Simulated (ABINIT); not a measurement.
Set up this calculation in ABINIT 10.8.3 (patched build), as the native input.

* Task: single point
* Functional: PBE
* Potentials or basis: JTH PAW PBE v2.0
* Cutoff: 626 eV
* k mesh: 10 × 10 × 10
* Occupations: fermi-dirac, width 0.05 eV
* Spin: no spin polarisation
* Fine-grid cutoff: 1224.51 eV

LiO:

```
O Li
1.0
     2.53812    0.00000    0.00000
     0.00000    2.53812    0.00000
     0.00000    0.00000    2.53812
O Li
1 1
Cartesian
  0.0000 0.0000 0.0000
  1.2691 1.2691 1.2691
```

The cell comes from a database or a generator and needn't be the stable form of this composition.

These files were run (other wordings do the same):

run.abi

```
# Pseudopotentials
pp_dirpath "./"
pseudos "O.GGA_PBE-JTH.xml, Li.GGA_PBE-JTH.xml"

# Structure
acell 2.538121 2.538121 2.538121 Angstrom
rprim
     1.0000000000     0.0000000000     0.0000000000
     0.0000000000     1.0000000000     0.0000000000
     0.0000000000     0.0000000000     1.0000000000
ntypat 2
znucl 8 3
natom 2
typat 1 2
xcart
     0.0000000000     0.0000000000     0.0000000000
     2.3981767806     2.3981767806     2.3981767806

# Plane-wave basis
ecut 23.0
pawecutdg 45.0
pawxcdev 0

# k points
kptopt 1
ngkpt 10 10 10
nshiftk 1
shiftk 0.0 0.0 0.0

# Exchange and correlation
ixc 11

# Bands and occupations
nband 9
occopt 3
tsmear 0.00183747

# SCF cycle
nstep 100
tolvrs 1.0e-9

# Output
iomode 3
prtwf 0
prtden 0
prteig 0
prtebands 0
enunit 1
```

Potentials or basis: JTH PAW PBE v2.0.

The run is started by

```bash
$ abinit run.abi > log 2>&1
```

It gave:

| Property | Result |
| --- | --- |
| Pressure | -4.7 GPa |
| Band gap on the k mesh | none (metal or under the smearing width) |
| Valence electrons inside the program's atomic spheres | O 4.42; Li 2.08 |

Caveat: an odd number of electrons without spin polarisation forces a metal; a magnetic or distorted state may lie lower.

It took 5.2 s on 1 thread of Intel(R) Xeon(R) 6975P-C (Granite Rapids), on a shared host, peak memory 0.08 GiB.
